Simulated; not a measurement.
**An input for Ni**

The cell (1 atom) is Ni as a measured crystal structure (space group Fm-3m). The computed pressure is over 10 GPa in size, so the cell is far from the computed equilibrium volume. Source: COD entry 2102299, which need not be the ambient phase.

The calculation used a development build ahead of 0.2.0, DFT, r2SCAN, PAW, plane waves, scalar-relativistic.

```yaml
crystal:
  lattice:
    - [0.0, 1.77045, 1.77045]
    - [1.77045, 0.0, 1.77045]
    - [1.77045, 1.77045, 0.0]
  atoms:
    - { symbol: Ni, position: [0.0, 0.0, 0.0], spin: 2.0 }
magnetization:
  spin_polarized: true
hamiltonian:
  xc: r2scan
  pseudopotentials: { kind: paw }
basis:
  ecutwfc: 30
kpoints:
  mp_grid: { grid: [14, 14, 14] }
scf:
  occupations: { method: fermi_dirac, width: 0.1 }
  lower_state_search: "off"
  max_iter: 100
output:
  forces: true
  stress: true
```

r2SCAN tends to overstate moments and magnetic energies in itinerant metals. With one magnetic atom in the cell its copies can only be parallel; orders in a larger cell may lie lower. Only one magnetic start was run, with no search, so the state need not be the lowest.

The run was started with:
```sh
dft run input.yaml --threads 2 --pin off --max-ram 5120MiB --backend cpu --events-out ev --progress --plain --runs-dir out
```

Machine: 2 threads of Arm Neoverse V1 (shared host).

**Question.** Does the program run this input?

**Answer.** No, it refuses it: inconsistent input (basis.ecutwfc, kpoints): the smallest per-k basis holds n_pw = 1 plane waves (k-point 0, counted from 0 among those solved) but the deck needs at least 10 band(s) per channel, and no run solves more bands than the smallest per-k basis has plane waves [...]

**Question.** What has to change?

**Answer.** The setting at fault is “cutoff 30 eV”: with Fermi–Dirac smearing of 0.1 eV and the automatic number of bands the same cell converges in 15 iterations, spin-polarised, site moments Ni1 0.83 μB, total 0.76 μB per cell, no gap on the k-mesh.
